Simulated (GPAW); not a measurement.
# SnSe2 (P-3m1) in GPAW: further runs

Runs on SnSe2. Level: PBEsol. Tasks: G0W0 quasiparticle levels, optical spectrum by the Bethe-Salpeter equation, band structure.

All numbers are computed with GPAW 26.7.0; they aren't measurements. Logs are shortened: lines on timing, memory, paths and dates and some standing lists are left out, and cuts for length are marked. The log counts tension as positive stress, the text compression.

**1. The structure**

It takes space group P-3m1 (No. 164, trigonal). The conventional cell has a = 3.811 Å, b = 3.811 Å, c = 6.136 Å, α = 90.00°, β = 90.00°, γ = 120.00°. Around Sn (site symmetry -3m) lie 6 Se at 2.68 Å. Around Se (site symmetry 3m) lie 3 Sn at 2.68 Å.

**2. G0W0 quasiparticle levels, PBEsol**

run.py reads:

```python
import json
import numpy as np
from ase.dft.bandgap import bandgap
from ase.io import read, write
from gpaw import GPAW, PW, setup_paths
from gpaw.response.g0w0 import G0W0

setup_paths.insert(0, '.')

atoms = read('SnSe2.xyz')

calc = GPAW(mode=PW(500),
            xc='PBEsol',
            kpts={'size': (4, 4, 2), 'gamma': True},
            occupations={'name': 'fermi-dirac', 'width': 0.001},
            nbands=24,
            convergence={'density': 1e-06},
            maxiter=150,
            txt='gpaw.txt')
atoms.calc = calc
energy = atoms.get_potential_energy()
calc.write('gs.gpw')
write('result.traj', atoms)
print(f'Energy: {energy:.6f} eV')
print('Fermi level:', round(calc.get_fermi_level(), 4), 'eV')
print(f'Gap: {bandgap(calc)[0]:.4f} eV, direct: {bandgap(calc, direct=True)[0]:.4f} eV')

calc.diagonalize_full_hamiltonian(nbands=325)
calc.write('full.gpw', mode='all')

ibz = calc.get_ibz_k_points()
gap, vbm, cbm = bandgap(calc, output=None)
gap, direct, _ = bandgap(calc, direct=True, output=None)
gamma = int(np.abs(ibz).sum(1).argmin())
kpts = sorted({gamma, vbm[1], cbm[1], direct[1]})
gw = G0W0(calc='full.gpw',
          filename='gw',
          ecut=150,
          ecut_extrapolation=True,
          relbands=(-3, 3),
          kpts=kpts,
          integrate_gamma='WS',
          ppa=True)
gw.calculate()
results = {mode: {key: np.asarray(r[key]).tolist() for key in ['f', 'eps', 'vxc', 'exx', 'sigma', 'Z', 'qp', 'sigma_eskn']}
           for mode, r in gw.all_results.items()}
json.dump({'kpts': ibz[kpts].tolist(), 'results': results}, open('gw.json', 'w'))
for mode, r in results.items():
    f, qp = np.array(r['f']), np.array(r['qp'])
    print(mode, 'quasiparticle energies (eV):')
    print(qp.round(3))
    print(mode, 'gap:', round(qp[f < 0.5].min() - qp[f > 0.5].max(), 4), 'eV')
```

SnSe2.xyz reads:

```xyz
3
Lattice="3.8110000000 0.0000000000 0.0000000000 -1.9055000000 3.3004228138 0.0000000000 0.0000000000 0.0000000000 6.1360000000" Properties=species:S:1:pos:R:3 pbc="T T T"
Sn     0.0000000000      0.0000000000      0.0000000000
Se     1.9055000002      1.1001409378      4.6081360000
Se    -0.0000000002      2.2002818760      1.5278640000
```

Potentials or basis: PAW data sets generated in the run's folder for this functional, pw.

The run is started by

```bash
gpaw-setup -x -f PBEsol Se Sn
OMP_NUM_THREADS=1 python run.py
```

gpaw.txt:

```text
__  _  _
 | _ |_)|_||  |
 |__||  | ||/\| - 26.7.0

Input parameters:
  mode=PW(ecut=500.0),
  convergence={'density': 1e-06},
  kpts=MonkhorstPack(size=(4, 4, 2), gamma=True),
  maxiter=150,
  nbands=24,
  occupations=Occupations(name='fermi-dirac', width=0.001),
  xc=XC(name='PBEsol')

Diagonalizing LCAO Hamiltonian
Converting LCAO to pw mode

             Se

         Se

       Sn

Atoms  # Å, Bohr magnetons
|   | symbol |         x |        y |        z |    initial magnetic moments |
|---|--------|-----------|----------|----------|-----------------------------|
| 0 |     Sn |  0.000000 | 0.000000 | 0.000000 | ( 0.0000,  0.0000,  0.0000) |
| 1 |     Se |  1.905500 | 1.100141 | 4.608136 | ( 0.0000,  0.0000,  0.0000) |
| 2 |     Se | -0.000000 | 2.200282 | 1.527864 | ( 0.0000,  0.0000,  0.0000) |

Unit cell  # Å
| periodic |         x |        y |        z |  lengths |     angles |
|----------|-----------|----------|----------|----------|------------|
|      yes |  3.811000 | 0.000000 | 0.000000 | 3.811000 |  90.000000 |
|      yes | -1.905500 | 3.300423 | 0.000000 | 3.811000 |  90.000000 |
|      yes |  0.000000 | 0.000000 | 6.136000 | 6.136000 | 120.000000 |

Number of symmetries: 12
Symmetry operations  # r_c * U_cc + t_c -> r_c
|    | kind |            matrix            |
|----|------|------------------------------|
|  0 |  σ   |  1, 1, 0,  0,-1, 0,  0, 0, 1 |
|  1 |  S6  |  1, 1, 0, -1, 0, 0,  0, 0,-1 |
|  2 |  E   |  1, 0, 0,  0, 1, 0,  0, 0, 1 |
|  3 |  C2  |  1, 0, 0, -1,-1, 0,  0, 0,-1 |
|  4 |  C2  |  0, 1, 0,  1, 0, 0,  0, 0,-1 |
|  5 |  C3  |  0, 1, 0, -1,-1, 0,  0, 0, 1 |
|  6 |  S6  |  0,-1, 0,  1, 1, 0,  0, 0,-1 |
|  7 |  σ   |  0,-1, 0, -1, 0, 0,  0, 0, 1 |
|  8 |  σ   | -1, 0, 0,  1, 1, 0,  0, 0, 1 |
|  9 |  i   | -1, 0, 0,  0,-1, 0,  0, 0,-1 |
| 10 |  C3  | -1,-1, 0,  1, 0, 0,  0, 0, 1 |
| 11 |  C2  | -1,-1, 0,  0, 1, 0,  0, 0,-1 |

BZ-sampling:
  Number of BZ points: 32
  Number of IBZ points: 8

  Monkhorst-Pack size: [4, 4, 2]
  Monkhorst-Pack shift: [0.125, 0.125, 0.25]

K-points  # in reciprocal-cell coordinates
|   |                                coordinates |     weight |
|---|--------------------------------------------|------------|
| 0 | (  0.00000000,   0.00000000,   0.00000000) | 0.03125000 |
| 1 | (  0.00000000,   0.00000000,   0.50000000) | 0.03125000 |
| 2 | (  0.25000000,   0.00000000,   0.00000000) | 0.18750000 |
| 3 | (  0.25000000,   0.00000000,   0.50000000) | 0.18750000 |
| 4 | (  0.50000000,   0.25000000,   0.00000000) | 0.18750000 |
| 5 | (  0.50000000,   0.25000000,   0.50000000) | 0.18750000 |
| 6 | (  0.50000000,   0.50000000,   0.00000000) | 0.09375000 |
| 7 | (  0.50000000,   0.50000000,   0.50000000) | 0.09375000 |

Plane wave coefficients: 1977
Cutoff: 500.0 eV

Spin-components: 1 (collinear spins)
Bands:           24
Projectors:      16
Spin-degeneracy: 2
Datatype:        complex128

Parallelization:
  kpt:    1
  domain: 1
  band:   1

Density:
  Valence electrons: 26.0
  Components: 1
  Grid points: [20 20 32]
  Charge: 0.0  # |e|

Potential:
  Grid points: [20 20 32]

species:
  Sn:
    name:    Tin
    Z:       50.0
    valence: 14
    core:    36
    charge:  0.0  # [|e|]
    compensation charges:
      type: gauss
      rc: 0.38  # [Å]
      lmax: 2
    cutoffs:
      filter: 2.23  # [Å]
      core: 2.35  # [Å]
    projectors
    | kind |    occ | energy [eV] | rcut [Å] |
    |------|--------|-------------|----------|
    |   5s |  2.000 |     -10.584 |    1.201 |
    |   5p |  2.000 |      -3.711 |    1.270 |
    |   4d | 10.000 |     -25.798 |    1.185 |
    |    s |        |      16.628 |    1.201 |
    |    p |        |      23.501 |    1.270 |
    |    d |        |       1.413 |    1.185 |

    Using partial waves for Sn as LCAO basis

  Se:
    name:    Selenium
    Z:       34.0
    valence: 6
    core:    28
    charge:  0.0  # [|e|]
    compensation charges:
      type: gauss
      rc: 0.27  # [Å]
      lmax: 2
    cutoffs:
      filter: 1.77  # [Å]
      core: 2.67  # [Å]
    projectors
    | kind |    occ | energy [eV] | rcut [Å] |
    |------|--------|-------------|----------|
    |   4s |  2.000 |     -17.281 |    0.847 |
    |   4p |  4.000 |      -6.511 |    1.005 |
    |    s |        |       9.930 |    0.847 |
    |    p |        |      20.700 |    1.005 |
    |    d |        |       0.000 |    0.847 |

    Using partial waves for Se as LCAO basis

Reference energy: -300052.566556  # eV

eigensolver:
  PPCG
  Converge bands: occupied
  niter=2

density mixing:
  MSR1-Mixer
  Pratt-step length: 0.05
  Maximum mixing coefficient: 0.75
  Old densities: 10
  SVD Regularization: 0.005
  Good broyden scale: 1.0
  Trust region scale: 1.0
  Backstep threshold: 4.0
  History deletion threshold: 6.0
  Fourier metric: weight=20.0, sigma=0.015

occupation numbers:
  Fermi-Dirac:
    width: 0.0010  # eV

poisson solver:
  ecut: 4000.0  # eV

xc functional:
  name: PBEsol with 2 nearest neighbor stencil

convergence criteria:
- Maximum integral of absolute [dens]ity change: 1e-06 electrons / valence electron
- Maximum [total energy] change in last 3 cyles: 0.0005 eV / valence electron
- Maximum integral of absolute [eigenst]ate change: 4e-08 eV^2 / valence electron
maximum number of iterations: 150

SCF iterations
|iter     | |      energy | eigst |  dens |
|---------|-|-------------|-------|-------|
|iter:   1| |  -13.295176 | +0.01 |       |
|iter:   2| |  -13.243721 | -2.22 | -1.23 |
|iter:   3| |  -13.055028 | -2.07 | -1.27 |
|iter:   4| |  -13.046621 | -2.83 | -1.78 |
|iter:   5| |  -13.046268c| -4.28 | -2.39 |
|iter:   6| |  -13.046188c| -4.69 | -2.67 |
|iter:   7| |  -13.046201c| -5.94 | -3.42 |
|iter:   8| |  -13.046202c| -6.94 | -4.02 |
|iter:   9| |  -13.046202c| -7.47c| -4.80 |
|iter:  10| |  -13.046202c| -8.07c| -5.48 |
|iter:  11| |  -13.046202c| -8.52c| -6.05c|

Converged in 11 steps
Energy contributions relative to reference atoms: (reference = -300052.566556)

Energy contributions:
  Kinetic:          26.815226
  Coulomb:         -24.091612
  Zero:             -0.124994
  External:          0.000000
  Xc:              -15.644822
  Entropy:          -0.000000
  Spinorbit:         0.000000
  ----------------------------
  Free energy:     -13.046202
  Extrapolated:    -13.046202

dipole moment: (-6.367221, -11.028351, -20.503422)  # |e|*Ang

Fermi level: 5.495
Eigenvalues  # (at kpt = [0.000, 0.000, 0.000])
| band index |      eig [eV] | occ [0-2] |
|------------|---------------|-----------|
|          0 |       -16.163 |     2.000 |
|        ... |               |           |
|          5 |        -8.984 |     2.000 |
|          6 |        -7.188 |     2.000 |
|          7 |        -1.066 |     2.000 |
|          8 |         4.329 |     2.000 |
|          9 |         4.329 |     2.000 |
|         10 |         4.648 |     2.000 |
[... 8 lines left out ...]
|         19 |        13.931 |     0.000 |
|         20 |        14.526 |     0.000 |
|        ... |               |           |
|         23 |        15.775 |     0.000 |

Gap: 0.817 eV
Transition (v -> c):
  (s=0, k=0, n=12, [0.00, 0.00, 0.00]) -> (s=0, k=7, n=13, [0.50, 0.50, 0.50])
Direct/indirect transitions are different
Direct gap: 1.002 eV
Transition at: (s=0, k=0, n=12, [0.00, 0.00, 0.00])
# Writing to gs.gpw (mode='')

Matrix size: 1977x1977
# Writing to full.gpw (mode='all')
```

Run time: 24 min. Hardware: 1 thread of Intel Xeon Platinum 8259CL at 2.50GHz (Skylake/Cascade Lake), shared host; peak memory 0.57 GiB.

Results:

```
Free energy                              : -13.0462 eV
Band gap on the k mesh, mean-field level : 0.82 eV, indirect (least direct gap 1.00 eV)
Quasiparticle gap                        : 1.49 eV
Least direct quasiparticle gap           : 1.81 eV
```

Caveat: the k mesh is coarse (spacing up to 0.51 Å⁻¹), so the values aren't converged; the quasiparticle gap is taken among the few k points that were corrected; the long-wavelength limit can be off by a per cent or two; spin-orbit coupling is left out, which moves the levels of the heavy elements.

(Part 1 of 2 ends here.)
